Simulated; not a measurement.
Crystal: Al2O3.

```
CELL_PARAMETERS angstrom
4.43348 -2.86990 0.00000
4.43348 2.86990 0.00000
-2.18855 0.00000 4.65786
ATOMIC_POSITIONS crystal
Al 0.74202 0.92725 0.41896
Al 0.25798 0.07275 0.58104
Al 0.92725 0.74202 0.91896
Al 0.07275 0.25798 0.08104
O 0.39269 0.18062 0.35495
O 0.95736 0.04264 0.25000
O 0.81938 0.60731 0.14505
O 0.60731 0.81938 0.64505
O 0.04264 0.95736 0.75000
O 0.18062 0.39269 0.85495
```

The cell comes from a database or a generator and needn't be the stable form of this composition.

- Program: an electronic-structure code
- Task: single point
- Functional: PBE
- Potentials or basis: built-in PAW
- Cutoff: 420 eV (not typed: the program's choice for these potentials)
- k mesh: 6 × 6 × 6
- Occupations: fermi-dirac, width 0.05 eV
- Spin: no spin polarisation

On this cell: pressure 0.7 GPa; largest force 0.048 eV/Å; band gap on the k mesh 4.60 eV, direct.

The same run follows on a disturbed copy (atoms moved at random, drawn with an rms of 0.05 Å):

```xyz
10
Lattice="4.4335 -2.8699 0.0000 4.4335 2.8699 0.0000 -2.1886 0.0000 4.6579" Properties=species:S:1:pos:R:3 pbc="T T T"
Al    6.4881    0.5382    1.9748
Al    0.2020   -0.5663    2.7211
Al    5.4052   -0.5374    4.3107
Al    1.2923    0.4936    0.4003
O     1.7715   -0.6090    1.6370
O     3.8739   -2.6065    1.1297
O     6.0152   -0.6337    0.6854
O     4.9478    0.6267    2.9847
O     2.7818    2.6082    3.5114
O     0.6472    0.6339    3.9568
```

**Question.** What does the disturbed cell give?

**Answer.** The energy moves by +13.6 meV/atom; pressure 1.8 GPa; largest force 1.413 eV/Å; band gap on the k mesh 4.53 eV, direct.

Forces on the atoms (eV/Å):
```
Al   0.248 -0.569 -0.577
Al  -0.372  1.319 -0.346
Al  -0.486  0.186 -0.678
Al  -0.129  1.056 -0.774
O    0.158 -0.495  0.583
O    0.398 -0.177  1.003
O    0.040  0.279  0.330
O   -0.283 -0.954  0.805
O    0.299 -0.108 -0.231
O    0.128 -0.538 -0.117
```

Stress tensor (GPa, compression positive):
```
 1.33 -0.70  0.03
-0.70  2.91 -0.25
 0.03 -0.25  1.07
```

A k mesh can miss the band edges.

Timing: of two timed runs behind this (PBE single point; inputs of 10 atoms), the shorter needed 5.1 s of wall time and the longer 12 s, on 4 threads of Arm Neoverse V1. Launch command: `dft run input.yaml --threads 4 --pin off --max-ram 11264MiB --backend cpu --events-out ev --progress --plain --runs-dir out`. The hosts were shared, so the times are rough. The program was a development build.
